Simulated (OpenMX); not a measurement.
Crystal: Al2O3.

```
Al O
1.0
     2.39880    1.38495    4.46271
    -2.39880    1.38495    4.46271
     0.00000   -2.76990    4.46271
Al O
4 6
Cartesian
  0.0000 0.0000 9.2806
  0.0000 0.0000 4.1075
  0.0000 0.0000 6.6941
  0.0000 0.0000 0.0000
  -0.6910 -1.2973 5.4640
  -1.4690 -0.0502 7.9241
  0.7780 -1.2471 7.9241
  -0.7780 1.2471 5.4640
  1.4690 0.0502 5.4640
  0.6910 1.2973 7.9241
```

Measurements of this composition are mostly on another form, of space group No. 167.

* Program: OpenMX 3.8.5
* Task: single point
* Functional: PBE
* Potentials or basis: OpenMX 2013 PBE set, Al7.0-s2p2d1, O6.0-s2p2d1, grid cutoff 400 Ry
* k mesh: 7 × 7 × 7
* Occupations: fermi-dirac, width 0.05 eV
* Spin: no spin polarisation

On this cell: pressure 6.2 GPa; largest force 0.255 eV/Å; band gap on the k mesh 6.30 eV, indirect (least direct gap 6.31 eV).

The same run follows on a disturbed copy (atoms moved at random, drawn with an rms of 0.05 Å):

```
Al O
1.0
     2.39880    1.38495    4.46271
    -2.39880    1.38495    4.46271
     0.00000   -2.76990    4.46271
Al O
4 6
Direct
  0.71050 0.68527 0.68981
  0.30134 0.31730 0.31211
  0.49711 0.49195 0.50646
  0.00830 0.00436 0.00364
  0.11383 0.39246 0.71381
  0.27621 0.89240 0.60630
  0.60076 0.27705 0.89262
  0.39363 0.72132 0.10545
  0.72024 0.11061 0.39146
  0.88555 0.60004 0.28681
```

Problem. What does the disturbed cell give?

Solution. The energy moves by +27.3 meV/atom; pressure 7.2 GPa; largest force 2.320 eV/Å; band gap on the k mesh 5.95 eV, direct.

Forces in eV/Å, atoms in the order of the input:
```
Al  -1.753 -0.452 -1.450
Al   1.183  0.354 -1.693
Al  -0.181  0.439  1.668
Al  -0.089 -0.114 -1.763
O    0.045 -0.368  0.989
O   -0.210  0.064  0.054
O    0.197 -0.357  0.573
O    0.440 -0.021  0.799
O    0.305 -0.139  0.500
O    0.062  0.609  0.353
```

Caveats: an odd mesh through Γ misses points on the zone boundary, where band edges often lie; the basis of atomic orbitals isn't converged, which shifts pressures, moduli and gaps.

Time and hardware: of two timed runs behind this (PBE single point; inputs of 10 atoms), the shorter needed 7.3 min of wall time and the longer 7.7 min, on one thread of Arm Neoverse V1. Launch command: `openmx Al2O3.dat -nt 1 > Al2O3.std`. The hosts were shared with other jobs, which can slow a run.
